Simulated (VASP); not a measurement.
# In2Au: relaxation of cell and atoms with BLYP+D3(BJ)

Crystal: In2Au.

```
Au In
1.0
     0.00000    3.25100    3.25100
     3.25100    0.00000    3.25100
     3.25100    3.25100    0.00000
Au In
1 2
Cartesian
  0.0000 0.0000 0.0000
  4.8765 4.8765 4.8765
  1.6255 1.6255 1.6255
```

```yaml
Program: VASP 6.6.1
Task: relaxation of cell and atoms
Functional: BLYP
Dispersion: D3(BJ)
Potentials_or_basis: VASP PAW PBE potentials, release 64 (Au, In_d)
Cutoff: 600 eV
k_mesh: 7 × 7 × 7
Occupations: fermi-dirac, width 0.05 eV
Spin: no spin polarisation
Further_INCAR_settings: ALGO = Normal; EDIFF = 1e-07; IBRION = 2; EDIFFG = -0.01; NSW = 40; ISIF = 3
```

```yaml
Relaxed_volume: 24.60 Å³/atom
Relaxed_cell: a = 4.708 Å, b = 4.708 Å, c = 4.708 Å, α = 60.00°, β = 60.00°, γ = 60.00°
Space_group_after_relaxing_to_0.05_Å: Fm-3m (No. 225)
Energy_gained_by_relaxing: 24.7 meV/atom
Ionic_steps: 3
Pressure_after_relaxing: 0.0 GPa
Band_gap_on_the_k_mesh: none (metal or under the smearing width)
Dispersion_energy_per_atom: -0.927 eV
```

The path:
| step | energy change (eV) | largest force (eV/Å) | pressure (GPa) | volume (Å³) |
| --- | --- | --- | --- | --- |
| 1 | 0.0000 | 0.0000 | 4.95 | 68.72 |
| 2 | -0.0620 | 0.0000 | -1.65 | 76.00 |
| 3 | -0.0740 | 0.0000 | -0.02 | 73.79 |

Final structure:
```
Au In
1.0
     0.00000    3.32901    3.32901
     3.32901    0.00000    3.32901
     3.32901    3.32901    0.00000
Au In
1 2
Direct
  0.00000 0.00000 0.00000
  0.75000 0.75000 0.75000
  0.25000 0.25000 0.25000
```

Levels at points of the mesh, in eV from the Fermi level:
| k point | band 16 | band 17 | band 18 | band 19 | band 20 | band 21 |
| --- | --- | --- | --- | --- | --- | --- |
| (0.00, 0.00, 0.00) | -4.60 | -0.34 | 2.89 | 2.89 | 2.89 | 3.63 |

Run time: 2.2 min on 1 thread of Intel(R) Xeon(R) Platinum 8488C (Sapphire Rapids), on a shared host, peak memory 0.26 GiB.

Caveat: the PAW data sets were made with another functional, which shifts forces and pressure a little; pairwise dispersion overbinds metals, which lowers pressure and volume. Zero-point motion and thermal expansion aren't in these numbers.
